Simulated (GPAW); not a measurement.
Runs of GPAW 26.7.0 on MoW. It takes space group Cmmm (No. 65, orthorhombic). Conventional cell: a = 2.932 Å, b = 4.148 Å, c = 4.165 Å, α = 90.00°, β = 90.00°, γ = 90.00°. W (site symmetry mmm) has 4 W at 2.54 Å and 4 Mo at 2.55 Å as nearest neighbours. Mo (site symmetry mmm) has 4 Mo at 2.54 Å and 4 W at 2.55 Å as nearest neighbours. The cell comes from a database or a generator and needn't be the stable form of this composition.

```tsv
cell	gap on the mesh (eV)	pressure (GPa)
Cmmm, 12.67 Å³/atom	none	102.5
Cmmm, 15.04 Å³/atom	none	18.6
Cmmm, 14.25 Å³/atom	none	39.9
Cmmm, 15.83 Å³/atom	none	(b)
Cmmm, 16.62 Å³/atom	none	(a)
```

Alike in all rows: task Fermi surface; level PBE; potentials or basis GPAW PAW data sets (gpaw-data 1.2.1), pw; no spin polarisation; k mesh 10 × 10 × 6; cutoff (eV) 510; smearing fermi-dirac 0.05 eV.

Q: Fill in the values left out.

A: (a) -10.6; (b) 2.2.

Caveats: the cutoff is short for stress and forces, so pressures can be off by a GPa or more; the cell as given lies far from equilibrium (some runs).

A k mesh can miss the band edges, and the runs leave out spin-orbit coupling on Mo, W.

A gap of «none» marks a metal or a gap under the smearing width.

Cost: 5 timed runs behind this took 1.9 to 2.3 min of wall time each (median 2.2 min), on one thread of Arm Neoverse V1. The hosts were shared with other jobs.
